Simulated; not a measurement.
WS2:

```
CELL_PARAMETERS angstrom
1.57900 0.91164 6.16333
-1.57900 0.91164 6.16333
0.00000 -1.82327 6.16333
ATOMIC_POSITIONS crystal
W 0.00000 0.00000 0.00000
S 0.58100 0.58100 0.58100
S 0.75030 0.75030 0.75030
```

Measurements of this composition are mostly on another form, of space group No. 194.

Base run:

```yaml
Program: an electronic-structure code
Functional: PBEsol
Potentials_or_basis: all-electron LAPW, scalar-relativistic
Cutoff: 265 eV (chosen from the basis error)
Basis_error_allowed: 0.002 eV/atom
k_mesh: 10 × 10 × 10
Occupations: fermi-dirac, width 0.05 eV
Spin: no spin polarisation
Hubbard_terms: W d U = 8 eV
```

Its results: band gap on the k mesh 1.13 eV, indirect (least direct gap 1.45 eV); pressure 0.9 GPa; largest force 0.618 eV/Å.

Q: After a change of settings the same cell gave: band gap on the k mesh 1.06 eV, indirect (least direct gap 2.16 eV); pressure -0.5 GPa; largest force 0.601 eV/Å. Which change was it?
A. hubbard terms from W d U = 8 eV to W d U = 6 eV
B. functional from PBEsol to LDA; hubbard terms from W d U = 8 eV to none
C. functional from PBEsol to r2SCAN; hubbard terms from W d U = 8 eV to none
D. hubbard terms from W d U = 8 eV to W d U = 2 eV

A: D.

Caveats: U is the effective U less J, on atomic orbitals that reach past the spheres; spin-orbit coupling is left out, which moves the levels of the heavy elements; the density of states is complete only up to the lowest level of the last band computed.

Time and hardware: 7 timed runs behind this (inputs of 3 atoms) took 53 to 77 s of wall time each (median 68 s), on 2 threads of Arm Neoverse V1 or Arm Neoverse V2. For example: LDA band structure, 53 s; PBEsol band structure, 54 s; r2SCAN band structure, 58 s. The times give a sense of scale, and aren't a controlled comparison. The hosts were shared, and the program was a development build.
